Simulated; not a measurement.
**Fixed-spin-moment curve of CrN**

Aim: map the free energy of CrN against its total moment. A free run comes first, then runs with N↑ − N↓ held fixed. We look at CrN: its deposited structure (space group Fm-3m), with 2 atoms per cell. Source: COD entry 1008956.

Method: DFT PBE, PAW, plane waves, scalar-relativistic.

## 1. Starting point

The structure is cubic, space group Fm-3m (No. 225). Conventional cell: a = 4.148 Å, b = 4.148 Å, c = 4.148 Å, α = 90.00°, β = 90.00°, γ = 90.00°. Cr (site symmetry m-3m) is surrounded by 6 N at 2.07 Å. Around N (site symmetry m-3m) lie 6 Cr at 2.07 Å.

Coordinates:

```cif
data_structure
_symmetry_space_group_name_H-M 'P 1'
_symmetry_Int_Tables_number 1
_cell_length_a 2.9331
_cell_length_b 2.9331
_cell_length_c 2.9331
_cell_angle_alpha 60.000
_cell_angle_beta 60.000
_cell_angle_gamma 60.000
_cell_volume 17.84
loop_
_atom_site_label
_atom_site_type_symbol
_atom_site_fract_x
_atom_site_fract_y
_atom_site_fract_z
_atom_site_occupancy
Cr1 Cr 0.00000 0.00000 0.00000 1
N1 N 0.50000 0.50000 0.50000 1
```

Atoms are counted from 1 in the order of input.yaml (N2 and so on).

In a fixed run the two spins have Fermi levels of their own, and the moment is shared at the start among the d and f atoms with one sign. No search for lower states follows.

Site moments are integrals over atomic spheres and don't add up to the total.

## 2. Usual moment, free total moment

input.yaml

```yaml
crystal:
  lattice:
    - [0.0, 2.074, 2.074]
    - [2.074, 0.0, 2.074]
    - [2.074, 2.074, 0.0]
  atoms:
    - { symbol: Cr, position: [0.0, 0.0, 0.0], spin: 3.0 }
    - { symbol: "N", position: [0.5, 0.5, 0.5] }
magnetization:
  spin_polarized: true
hamiltonian:
  xc: pbe
  pseudopotentials: { kind: paw }
basis:
  ecutwfc: 420
kpoints:
  mp_grid: { grid: [8, 8, 8] }
scf:
  occupations: { method: fermi_dirac, width: 0.02 }
  lower_state_search: "off"
output:
  forces: true
  stress: true
```

Output, shortened:

```text
[...]
Pseudopotentials: kind: paw
Pseudopotential: Cr, paw, valence charge 14, recommended cutoff 420 eV (normal), Cr.paw
Pseudopotential: N, paw, valence charge 5, recommended cutoff 420 eV (normal), N.paw
Functional definition: PBE
[...]
Crystal: 2 atoms, lattice volume = 17.843 Å³
Basis set: ecut = 420 eV, 339 PW (Γ), exchange–correlation on 40×40×40 points (8 copies of the dense FFT grid, shifted against one another)
Bands: 15, of which v1, the nominal top of the filled ones, is band 10 counted from 1 (9 counted from 0)
Symmetry: 48 space group operations
Space group: Fm-3m (ITA 225), of the structure as read, at distance tolerance 2.6e-5 Å
Magnetic group: BNS 225.116 (UNI 1618), of the structure as read, at distance tolerance 2.6e-5 Å
k-points: 29 of 512
[...]
Starting moments: Σ|m| = 3 μB on 1 of 2 sites
[...]
SCF iter   1: F=—  HF=-3763.328057 eV  |F-HF|=—  |Δ(HF+E_count)|=         —  Δρ=1.12e-1 (↑1.12e-1 ↓7.47e-2)  dr2=6.24e0  dr2_m=2.04e-1  M=2.239 μB ∫|m|=2.274 μB  β_m=0.30  ethr=3.10e-3  ⟨swp⟩=3.4  Hψ=3680  notcnv=0
[...]
spin-set hold released at iteration 3 (the charge has settled, or the pull on large starting moments outlasts its swing): the magnetisation degrees of freedom join the quasi-Newton model from the next iteration; the mixer history was flushed
[...]
SCF iter  11: F=-3762.425039 eV  HF=-3762.425039 eV  |F-HF|=9.75e-10  |Δ(HF+E_count)|=   4.84e-8  Δρ=5.19e-6 (↑5.19e-6 ↓4.86e-6)  dr2=9.66e-10  dr2_m=3.91e-9  M=2.496 μB ∫|m|=2.557 μB  ethr=5.26e-10  ⟨swp⟩=3.6  Hψ=2302  notcnv=0
[...]
SCF converged after 11 iterations
Magnetization: 2.4960 μB (10.7480 up, 8.2520 down)
Absolute magnetization: 2.5569 μB (∫|ρ↑−ρ↓|, with the PAW one-centre terms)
Spin contamination: 0.0261 ħ² per cell (⟨S²⟩ above its minimum at these occupations)
Per-site moments (μB) at R_I (Å): [(2.149893131465264, 0.855525), (-0.023042075904037042, 0.855525)]
Free energy (F): -3762.425039 eV
[...]
E sigma→0 (E₀):  -3762.422433 eV
Entropy (-TS):   -0.005212 eV (-2.606 meV/atom)
Fermi energy:    17.190269 eV
[...]
--- Forces (eV/Å), atoms counted from 1 ---
  atom   1  Cr    -0.00000000     0.00000000    -0.00000000
  atom   2  N      0.00000000    -0.00000000    -0.00000000
[...]
--- Stress (GPa, compression-positive) ---
        0.218940      -0.000000      -0.000000
       -0.000000       0.218940       0.000000
       -0.000000      -0.000000       0.218940
  P = ⅓ Tr σ = 0.2189 GPa (2.189 kbar)
```

Run time: 2.2 s. Hardware: 2 threads of an x86-64 CPU, shared host; peak memory 0.33 GiB.

Site moments Cr1 2.15 μB, total 2.50 μB.

## 3. Total moment fixed at 0.0 μB

Edit input.yaml of step 2 so:

```diff
@@ -6,3 +6,3 @@
   atoms:
-    - { symbol: Cr, position: [0.0, 0.0, 0.0], spin: 3.0 }
+    - { symbol: Cr, position: [0.0, 0.0, 0.0] }
     - { symbol: "N", position: [0.5, 0.5, 0.5] }
@@ -10,2 +10,4 @@
   spin_polarized: true
+  initial_magnetization: 0.0
+  spin_locking: { lock_magnetization: hard }
 hamiltonian:
@@ -20,2 +22,3 @@
   lower_state_search: "off"
+  max_iter: 150
 output:
```

Output, shortened:

```text
Warning: output.stress: scf.convergence.dr2_threshold = 1e-7 eV (the SCF's general default) is looser than the 2e-10 eV advised for a printed stress (1e-10 eV for each atom of the cell: 2). What an SCF threshold leaves in a stress goes as its square root, and in the free energy as the [...]
[... 11 lines as in an earlier run ...]
Bands: 14, of which v1, the nominal top of the filled ones, is band 10 counted from 1 (9 counted from 0)
[... 11 lines as in an earlier run ...]
SCF iter   1: F=—  HF=-3763.429028 eV  |F-HF|=—  |Δ(HF+E_count)|=         —  Δρ=9.89e-2 (↑9.89e-2 ↓9.89e-2)  dr2=7.51e0  dr2_m=0.00e0  M=0.000 μB ∫|m|=0.000 μB  β_m=0.30  ethr=3.10e-3  ⟨swp⟩=3.3  Hψ=1718  notcnv=0
[...]
SCF iter  10: F=-3762.100622 eV  HF=-3762.100622 eV  |F-HF|=8.97e-10  |Δ(HF+E_count)|=  5.55e-10  Δρ=1.58e-6 (↑1.58e-6 ↓1.58e-6)  dr2=1.25e-9  dr2_m=0.00e0  M=0.000 μB ∫|m|=0.000 μB  ethr=3.94e-11  ⟨swp⟩=1.1  Hψ=1105  notcnv=0
[...]
SCF converged after 10 iterations
Stability checked in part: among states of this total moment the steps that led to this state did not find it unstable. No probe was made; neither looks for a lower state of another moment (fixed_total_moment; see scf.lower_state_search)
Magnetization: 0.0000 μB (9.5000 up, 9.5000 down)
Absolute magnetization: 0.0000 μB (∫|ρ↑−ρ↓|)
Spin contamination: 0.0000 ħ² per cell (⟨S²⟩ above its minimum at these occupations)
Per-site moments (μB) at R_I (Å): [(0.0, 0.855525), (0.0, 0.855525)]
Free energy (F): -3762.100622 eV
[...]
E sigma→0 (E₀):  -3762.097522 eV
Entropy (-TS):   -0.006200 eV (-3.100 meV/atom)
Fermi energy:    17.283726 (↑ 17.283726, ↓ 17.283726) eV
[...]
--- Forces (eV/Å), atoms counted from 1 ---
  atom   1  Cr    -0.00000000     0.00000000     0.00000000
  atom   2  N      0.00000000    -0.00000000    -0.00000000
[...]
--- Stress (GPa, compression-positive) ---
      -20.677545       0.000000       0.000000
        0.000000     -20.677545       0.000000
        0.000000       0.000000     -20.677545
  P = ⅓ Tr σ = -20.6775 GPa (-206.775 kbar)
```

It took 0.65 s on 2 threads of an x86-64 CPU, shared host; peak memory 0.32 GiB.

Moments: Cr1 0.00 μB; total 0.00 μB per cell; the free energy is 324 meV per cell above that of step 2.

## 4. Total moment fixed at 0.97 μB

Edit input.yaml of step 3 so:

```diff
@@ -6,3 +6,3 @@
   atoms:
-    - { symbol: Cr, position: [0.0, 0.0, 0.0] }
+    - { symbol: Cr, position: [0.0, 0.0, 0.0], spin: 0.97 }
     - { symbol: "N", position: [0.5, 0.5, 0.5] }
@@ -10,3 +10,3 @@
   spin_polarized: true
-  initial_magnetization: 0.0
+  initial_magnetization: 0.97
   spin_locking: { lock_magnetization: hard }
```

Output, shortened:

```text
[... 23 lines as in an earlier run ...]
Starting moments: Σ|m| = 0.97 μB on 1 of 2 sites
[... 2 lines as in an earlier run ...]
SCF iter   1: F=—  HF=-3763.424225 eV  |F-HF|=—  |Δ(HF+E_count)|=         —  Δρ=1.02e-1 (↑1.02e-1 ↓9.24e-2)  dr2=7.27e0  dr2_m=1.86e-2  M=0.970 μB ∫|m|=0.970 μB  β_m=0.30  ethr=3.10e-3  ⟨swp⟩=3.3  Hψ=3436  notcnv=0
[...]
SCF iter  10: F=-3762.212644 eV  HF=-3762.212644 eV  |F-HF|=1.25e-8  |Δ(HF+E_count)|=   6.60e-8  Δρ=7.82e-6 (↑7.82e-6 ↓1.92e-6)  dr2=1.43e-8  dr2_m=2.47e-9  M=0.970 μB ∫|m|=1.114 μB  ethr=5.26e-10  ⟨swp⟩=2.6  Hψ=2534  notcnv=0
[...]
SCF converged after 10 iterations
[... 1 line as in an earlier run ...]
Magnetization: 0.9700 μB (9.9850 up, 9.0150 down)
Absolute magnetization: 1.1138 μB (∫|ρ↑−ρ↓|, with the PAW one-centre terms)
Spin contamination: 0.0147 ħ² per cell (⟨S²⟩ above its minimum at these occupations)
Per-site moments (μB) at R_I (Å): [(0.9140526224914383, 0.855525), (-0.06751490370703706, 0.855525)]
Free energy (F): -3762.212644 eV
[...]
E sigma→0 (E₀):  -3762.210582 eV
Entropy (-TS):   -0.004124 eV (-2.062 meV/atom)
Fermi energy:    17.330766 (↑ 17.094707, ↓ 17.566826) eV
[... 15 lines left out: energy terms ...]
--- Forces (eV/Å), atoms counted from 1 ---
  atom   1  Cr    -0.00000000     0.00000000     0.00000000
  atom   2  N      0.00000000    -0.00000000     0.00000000
[...]
--- Stress (GPa, compression-positive) ---
      -18.096869       0.000000      -0.000000
       -0.000000     -18.096869       0.000000
        0.000000       0.000000     -18.096869
  P = ⅓ Tr σ = -18.0969 GPa (-180.969 kbar)
```

Run time: 2.2 s. Hardware: 2 threads of an x86-64 CPU, shared host; peak memory 0.33 GiB.

Moments: Cr1 0.91 μB; total 0.97 μB per cell; the free energy is 212 meV per cell above that of step 2.

## 5. Total moment fixed at 1.94 μB

Edit input.yaml of step 4 so:

```diff
@@ -6,3 +6,3 @@
   atoms:
-    - { symbol: Cr, position: [0.0, 0.0, 0.0], spin: 0.97 }
+    - { symbol: Cr, position: [0.0, 0.0, 0.0], spin: 1.94 }
     - { symbol: "N", position: [0.5, 0.5, 0.5] }
@@ -10,3 +10,3 @@
   spin_polarized: true
-  initial_magnetization: 0.97
+  initial_magnetization: 1.94
   spin_locking: { lock_magnetization: hard }
```

Output, shortened:

```text
[... 23 lines as in an earlier run ...]
Starting moments: Σ|m| = 1.94 μB on 1 of 2 sites
[... 2 lines as in an earlier run ...]
SCF iter   1: F=—  HF=-3763.335991 eV  |F-HF|=—  |Δ(HF+E_count)|=         —  Δρ=1.04e-1 (↑1.04e-1 ↓8.06e-2)  dr2=6.40e0  dr2_m=9.29e-2  M=1.940 μB ∫|m|=1.940 μB  β_m=0.30  ethr=3.10e-3  ⟨swp⟩=3.4  Hψ=3681  notcnv=0
[...]
SCF iter   9: F=-3762.374203 eV  HF=-3762.374203 eV  |F-HF|=1.31e-9  |Δ(HF+E_count)|=   8.31e-8  Δρ=9.13e-6 (↑9.13e-6 ↓7.88e-6)  dr2=5.71e-9  dr2_m=9.99e-9  M=1.940 μB ∫|m|=2.084 μB  ethr=5.26e-10  ⟨swp⟩=2.3  Hψ=2956  notcnv=0
[...]
SCF converged after 9 iterations
[... 1 line as in an earlier run ...]
Magnetization: 1.9400 μB (10.4700 up, 8.5300 down)
Absolute magnetization: 2.0842 μB (∫|ρ↑−ρ↓|, with the PAW one-centre terms)
Spin contamination: 0.0274 ħ² per cell (⟨S²⟩ above its minimum at these occupations)
Per-site moments (μB) at R_I (Å): [(1.7391036586100075, 0.855525), (-0.06662613300108798, 0.855525)]
Free energy (F): -3762.374203 eV
[...]
E sigma→0 (E₀):  -3762.371841 eV
Entropy (-TS):   -0.004723 eV (-2.361 meV/atom)
Fermi energy:    17.343513 (↑ 17.213675, ↓ 17.473350) eV
[... 15 lines left out: energy terms ...]
--- Forces (eV/Å), atoms counted from 1 ---
  atom   1  Cr    -0.00000000     0.00000000     0.00000000
  atom   2  N      0.00000000    -0.00000000    -0.00000000
[...]
--- Stress (GPa, compression-positive) ---
       -8.534801      -0.000000       0.000000
       -0.000000      -8.534801       0.000000
        0.000000       0.000000      -8.534801
  P = ⅓ Tr σ = -8.5348 GPa (-85.348 kbar)
```

Run time: 0.88 s. Hardware: 2 threads of an x86-64 CPU, shared host; peak memory 0.33 GiB.

Moments: Cr1 1.74 μB; total 1.94 μB per cell; the free energy is 51 meV per cell above that of step 2.

## 6. Total moment fixed at 2.9 μB

Edit input.yaml of step 5 so:

```diff
@@ -6,3 +6,3 @@
   atoms:
-    - { symbol: Cr, position: [0.0, 0.0, 0.0], spin: 1.94 }
+    - { symbol: Cr, position: [0.0, 0.0, 0.0], spin: 2.9 }
     - { symbol: "N", position: [0.5, 0.5, 0.5] }
@@ -10,3 +10,3 @@
   spin_polarized: true
-  initial_magnetization: 1.94
+  initial_magnetization: 2.9
   spin_locking: { lock_magnetization: hard }
```

Output, shortened:

```text
[... 23 lines as in an earlier run ...]
Starting moments: Σ|m| = 2.9 μB on 1 of 2 sites
[... 2 lines as in an earlier run ...]
SCF iter   1: F=—  HF=-3762.872040 eV  |F-HF|=—  |Δ(HF+E_count)|=         —  Δρ=1.09e-1 (↑1.09e-1 ↓6.71e-2)  dr2=5.16e0  dr2_m=2.86e-1  M=2.900 μB ∫|m|=2.900 μB  β_m=0.30  ethr=3.10e-3  ⟨swp⟩=3.4  Hψ=3684  notcnv=0
[...]
SCF iter  10: F=-3762.352112 eV  HF=-3762.352112 eV  |F-HF|=1.20e-9  |Δ(HF+E_count)|=   3.20e-9  Δρ=3.45e-6 (↑2.30e-6 ↓3.45e-6)  dr2=2.23e-9  dr2_m=7.11e-10  M=2.900 μB ∫|m|=2.901 μB  ethr=4.70e-10  ⟨swp⟩=1.9  Hψ=2370  notcnv=0
[...]
SCF converged after 10 iterations
[... 1 line as in an earlier run ...]
Magnetization: 2.9000 μB (10.9500 up, 8.0500 down)
Absolute magnetization: 2.9006 μB (∫|ρ↑−ρ↓|, with the PAW one-centre terms)
Spin contamination: 0.0229 ħ² per cell (⟨S²⟩ above its minimum at these occupations)
Per-site moments (μB) at R_I (Å): [(2.407167936597962, 0.855525), (0.0314567995701349, 0.855525)]
Free energy (F): -3762.352112 eV
[...]
E sigma→0 (E₀):  -3762.350529 eV
Entropy (-TS):   -0.003166 eV (-1.583 meV/atom)
Fermi energy:    16.779571 (↑ 17.224926, ↓ 16.334217) eV
[... 15 lines left out: energy terms ...]
--- Forces (eV/Å), atoms counted from 1 ---
  atom   1  Cr    -0.00000000     0.00000000     0.00000000
  atom   2  N      0.00000000    -0.00000000    -0.00000000
[...]
--- Stress (GPa, compression-positive) ---
        8.863279       0.000000       0.000000
        0.000000       8.863279      -0.000000
        0.000000       0.000000       8.863279
  P = ⅓ Tr σ = 8.8633 GPa (88.633 kbar)
```

Wall time 0.93 s (2 threads of an x86-64 CPU, shared host); peak memory 0.33 GiB.

Moments: Cr1 2.41 μB; total 2.90 μB per cell; the free energy is 73 meV per cell above that of step 2.

## 7. Total moment fixed at 3.87 μB

Edit input.yaml of step 6 so:

```diff
@@ -6,3 +6,3 @@
   atoms:
-    - { symbol: Cr, position: [0.0, 0.0, 0.0], spin: 2.9 }
+    - { symbol: Cr, position: [0.0, 0.0, 0.0], spin: 3.87 }
     - { symbol: "N", position: [0.5, 0.5, 0.5] }
@@ -10,3 +10,3 @@
   spin_polarized: true
-  initial_magnetization: 2.9
+  initial_magnetization: 3.87
   spin_locking: { lock_magnetization: hard }
```

Output, shortened:

```text
[... 12 lines as in an earlier run ...]
Bands: 16, of which v1, the nominal top of the filled ones, is band 10 counted from 1 (9 counted from 0)
[... 10 lines as in an earlier run ...]
Starting moments: Σ|m| = 3.87 μB on 1 of 2 sites
[... 2 lines as in an earlier run ...]
SCF iter   1: F=—  HF=-3760.391319 eV  |F-HF|=—  |Δ(HF+E_count)|=         —  Δρ=1.12e-1 (↑1.12e-1 ↓5.27e-2)  dr2=1.64e0  dr2_m=9.01e-1  M=3.870 μB ∫|m|=3.870 μB  β_m=0.30  ethr=3.10e-3  ⟨swp⟩=3.6  Hψ=3844  notcnv=0
[...]
SCF iter   8: F=-3760.645151 eV  HF=-3760.645151 eV  |F-HF|=4.14e-11  |Δ(HF+E_count)|=   6.23e-7  Δρ=6.60e-6 (↑6.60e-6 ↓5.04e-6)  dr2=2.14e-9  dr2_m=4.44e-9  M=3.870 μB ∫|m|=3.870 μB  ethr=5.26e-10  ⟨swp⟩=3.9  Hψ=2481  notcnv=0
[...]
SCF converged after 8 iterations
[... 1 line as in an earlier run ...]
Magnetization: 3.8700 μB (11.4350 up, 7.5650 down)
Absolute magnetization: 3.8700 μB (∫|ρ↑−ρ↓|, with the PAW one-centre terms)
Spin contamination: 0.0079 ħ² per cell (⟨S²⟩ above its minimum at these occupations)
Per-site moments (μB) at R_I (Å): [(2.7583384346219773, 0.855525), (0.4503723898260633, 0.855525)]
Free energy (F): -3760.645151 eV
[...]
E sigma→0 (E₀):  -3760.644100 eV
Entropy (-TS):   -0.002103 eV (-1.051 meV/atom)
Fermi energy:    16.226205 (↑ 18.777849, ↓ 13.674560) eV
[... 15 lines left out: energy terms ...]
--- Forces (eV/Å), atoms counted from 1 ---
  atom   1  Cr    -0.00000000     0.00000000    -0.00000000
  atom   2  N      0.00000000    -0.00000000    -0.00000000
[...]
--- Stress (GPa, compression-positive) ---
       34.455511       0.000000       0.000000
       -0.000000      34.455511       0.000000
       -0.000000      -0.000000      34.455511
  P = ⅓ Tr σ = 34.4555 GPa (344.555 kbar)
```

It took 0.87 s on 2 threads of an x86-64 CPU, shared host; peak memory 0.32 GiB.

Moments: Cr1 2.76, N2 0.45 μB; total 3.87 μB per cell; the free energy is 1780 meV per cell above that of step 2.

(Part 1 of 2 ends here.)
